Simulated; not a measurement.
## Energy landscape near a HfOs structure

Level of theory: DFT PBEsol, scalar-relativistic, plane waves, PAW.

Plane waves to 420 eV, a k mesh through Γ of 14×14×14 on the computed 2-atom cell and Gaussian smearing (0.10 eV); no spin polarisation.

Reference cell:

```
CELL_PARAMETERS angstrom
3.23900 0.00000 0.00000
0.00000 3.23900 0.00000
0.00000 0.00000 3.23900
ATOMIC_POSITIONS crystal
Hf 0.00000 0.00000 0.00000
Os 0.50000 0.50000 0.50000
```

Each variant moves atoms of this cell by the vectors given, if any (Å), and then applies a symmetric strain (tensor components, Cartesian axes). The reference cell isn't relaxed at this level. Energies are per atom at zero smearing, counted from the lowest variant. Pressure is positive in compression.

1. strain (xx yy zz yz xz xy, %) 4.55 4.55 4.55 0.00 0.00 0.00
2. strain (xx yy zz yz xz xy, %) -2.08 -2.08 -2.08 0.00 0.00 0.00
3. strain (xx yy zz yz xz xy, %) -0.50 -0.50 -0.50 0.00 0.00 0.00
4. strain (xx yy zz yz xz xy, %) 4.10 4.10 4.10 0.00 0.00 0.00
5. strain (xx yy zz yz xz xy, %) -0.76 -0.76 -0.76 0.00 0.00 0.00
6. strain (xx yy zz yz xz xy, %) 0.38 0.38 0.38 0.00 0.00 0.00
7. strain (xx yy zz yz xz xy, %) 3.85 3.85 3.85 0.00 0.00 0.00

| variant | ΔE (meV/atom) | P (GPa) | space group |
| --- | --- | --- | --- |
| 1 | 244.7 | -25.89 | Pm-3m |
| 2 | 31.8 | 13.13 | Pm-3m |
| 3 | 0.0 | 0.33 | Pm-3m |
| 4 | 205.3 | -24.27 | Pm-3m |
| 5 | 1.1 | 2.27 | Pm-3m |
| 6 | 7.7 | -5.70 | Pm-3m |
| 7 | 184.7 | -23.32 | Pm-3m |

Spin–orbit coupling is left out, which can shift energies with elements as heavy as these.

Time and hardware: 7 timed runs behind this (PBEsol single point; inputs of 2 atoms) needed 5.3 to 6.7 s of wall time each (median 5.8 s), on one thread (processor not recorded). The program was a development build.
